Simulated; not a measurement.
Relaxed structure of VOCl3 on the (110) surface of SiC, one molecule per 53.5 Å² (the molecule's atoms stand last):

```yaml
crystal:
  lattice:
    - [6.15000, 0.00000, 0.00000]
    - [0.00000, 8.69741, 0.00000]
    - [0.00000, 0.00000, 27.64460]
  atoms:
    - { symbol: Si, position: [0.25000, 0.75000, 0.28939] }
    - { symbol: Si, position: [0.25000, 0.25000, 0.28939] }
    - { symbol: Si, position: [0.75000, 0.75000, 0.28939] }
    - { symbol: Si, position: [0.75000, 0.25000, 0.28939] }
    - { symbol: C, position: [0.50000, 0.12500, 0.28939] }
    - { symbol: C, position: [0.50000, 0.62500, 0.28939] }
    - { symbol: C, position: [0.00000, 0.12500, 0.28939] }
    - { symbol: C, position: [0.00000, 0.62500, 0.28939] }
    - { symbol: Si, position: [0.50000, 0.50000, 0.34500] }
    - { symbol: Si, position: [0.50000, 0.00000, 0.34500] }
    - { symbol: Si, position: [0.00000, 0.50000, 0.34500] }
    - { symbol: Si, position: [0.00000, 0.00000, 0.34500] }
    - { symbol: C, position: [0.75000, 0.87500, 0.34500] }
    - { symbol: C, position: [0.75000, 0.37500, 0.34500] }
    - { symbol: C, position: [0.25000, 0.87500, 0.34500] }
    - { symbol: C, position: [0.25000, 0.37500, 0.34500] }
    - { symbol: Si, position: [0.75003, 0.24655, 0.40074] }
    - { symbol: Si, position: [0.75109, 0.74712, 0.40054] }
    - { symbol: Si, position: [0.24904, 0.24736, 0.40096] }
    - { symbol: Si, position: [0.24951, 0.74541, 0.39993] }
    - { symbol: C, position: [0.99987, 0.62262, 0.40088] }
    - { symbol: C, position: [0.00015, 0.12261, 0.40076] }
    - { symbol: C, position: [0.50084, 0.62347, 0.40112] }
    - { symbol: C, position: [0.49851, 0.12351, 0.40059] }
    - { symbol: Si, position: [0.00087, 0.99931, 0.45810] }
    - { symbol: Si, position: [0.99807, 0.49791, 0.45757] }
    - { symbol: Si, position: [0.50034, 0.99890, 0.45745] }
    - { symbol: Si, position: [0.50068, 0.49446, 0.45608] }
    - { symbol: C, position: [0.24894, 0.37577, 0.45684] }
    - { symbol: C, position: [0.25090, 0.87261, 0.45643] }
    - { symbol: C, position: [0.75044, 0.37367, 0.45624] }
    - { symbol: C, position: [0.74908, 0.87662, 0.45554] }
    - { symbol: Si, position: [0.24108, 0.72230, 0.50358] }
    - { symbol: Si, position: [0.25318, 0.23413, 0.50928] }
    - { symbol: Si, position: [0.75129, 0.74751, 0.50879] }
    - { symbol: Si, position: [0.75381, 0.23464, 0.50991] }
    - { symbol: C, position: [0.50282, 0.12778, 0.50882] }
    - { symbol: C, position: [0.50151, 0.62367, 0.51220] }
    - { symbol: C, position: [0.00420, 0.12650, 0.51030] }
    - { symbol: C, position: [0.98903, 0.62580, 0.51207] }
    - { symbol: V, position: [0.61102, 0.51608, 0.57257] }
    - { symbol: O, position: [0.74834, 0.35215, 0.56045] }
    - { symbol: Cl, position: [0.72581, 0.84867, 0.57764] }
    - { symbol: Cl, position: [0.58400, 0.56125, 0.64981] }
    - { symbol: Cl, position: [0.27334, 0.37947, 0.57615] }
```

Method: DFT PBE+D3(BJ), scalar-relativistic, plane waves, PAW. Plane waves to 420 eV, a k mesh through Γ of 3×2×1 on the computed 45-atom cell and Gaussian smearing (0.05 eV); no spin polarisation. A dipole correction removes the field between periodic images along c.

The slab and the molecular layer are also computed alone at these places. These parts run without spin polarisation, which overstates interaction and deformation alike where bonds are broken.

Problem. How does the adsorption energy per molecule split into interaction and deformation?

Solution. E_ads = -4.086 eV: interaction of the rigid parts -8.780 eV, deformation of the slab +1.035 eV, deformation of the molecule with its lateral interactions +3.660 eV.

Problem. How much charge moves across the plane at z = 14.83 Å, midway between slab and molecule?

Solution. About 0.09 electrons a cell move up to the molecule; half the integral of |Δρ| is 1.87 e.

Problem. How does the density difference (whole less rigid parts, positive where electrons gather), summed over the plane, run along c?

Solution.
| z (Å) | Δρ (e/Å) |
| --- | --- |
| 6.05 | -0.001 |
| 6.19 | -0.001 |
| 6.48 | -0.004 |
| 6.62 | -0.006 |
| 6.91 | -0.013 |
| 7.06 | -0.016 |
| 7.34 | -0.018 |
| 7.49 | -0.013 |
| 7.78 | 0.015 |
| 7.92 | 0.033 |
| 8.06 | 0.035 |
| 8.35 | 0.001 |
| 8.49 | -0.010 |
| 8.78 | -0.017 |
| 8.93 | -0.016 |
| 9.21 | -0.008 |
| 9.36 | -0.001 |
| 9.65 | 0.022 |
| 9.79 | 0.027 |
| 10.08 | 0.008 |
| 10.22 | -0.009 |
| 10.37 | -0.026 |
| 10.65 | -0.039 |
| 10.80 | -0.026 |
| 11.09 | 0.022 |
| 11.23 | 0.026 |
| 11.52 | 0.036 |
| 11.66 | 0.052 |
| 11.95 | 0.057 |
| 12.09 | 0.036 |
| 12.24 | -0.006 |
| 12.53 | -0.124 |
| 12.67 | -0.089 |
| 12.96 | 0.123 |
| 13.10 | 0.156 |
| 13.39 | 0.058 |
| 13.53 | -0.039 |
| 13.82 | -0.217 |
| 13.97 | -0.277 |
| 14.25 | -0.242 |
| 14.40 | -0.117 |
| 14.54 | 0.063 |
| 14.83 | 0.446 |
| 14.97 | 0.510 |
| 15.26 | 0.235 |
| 15.41 | 0.044 |
| 15.69 | -0.302 |
| 15.84 | -0.319 |
| 16.13 | 0.087 |
| 16.27 | 0.088 |
| 16.41 | -0.063 |
| 16.70 | -0.237 |
| 16.85 | -0.224 |
| 17.13 | -0.120 |
| 17.28 | -0.061 |
| 17.57 | 0.030 |
| 17.71 | 0.053 |
| 18.00 | 0.073 |
| 18.14 | 0.077 |
| 18.43 | 0.069 |
| 18.57 | 0.063 |
| 18.72 | 0.056 |
| 19.01 | 0.037 |
| 19.15 | 0.028 |
| 19.44 | 0.015 |
| 19.58 | 0.010 |
| 19.87 | 0.005 |
| 20.01 | 0.003 |
| 20.30 | 0.002 |
| 20.45 | 0.001 |

Spin polarisation was left out, and a magnetic state may lie lower.

Wall time of the runs, where recorded: PBE+D3(BJ) cell relaxation (2 atoms), 2.2 s on 2 threads; PBE+D3(BJ) single point (3 runs, 5 to 45 atoms), 5.2 to 45 s each on 4 threads; PBE+D3(BJ) relaxation (3 runs, 5 to 45 atoms), 10 s to 12 min each on 4 threads. They ran on various AMD EPYC, Arm Neoverse and Intel Xeon processors. Launch command of the longest: `dft run input.yaml --threads 4 --pin off --max-ram 10240MiB --backend cpu --events-out ev --progress --plain --runs-dir out`. Each time covers all that its run computed. The hosts were shared, so the times are rough. The program was a development build.
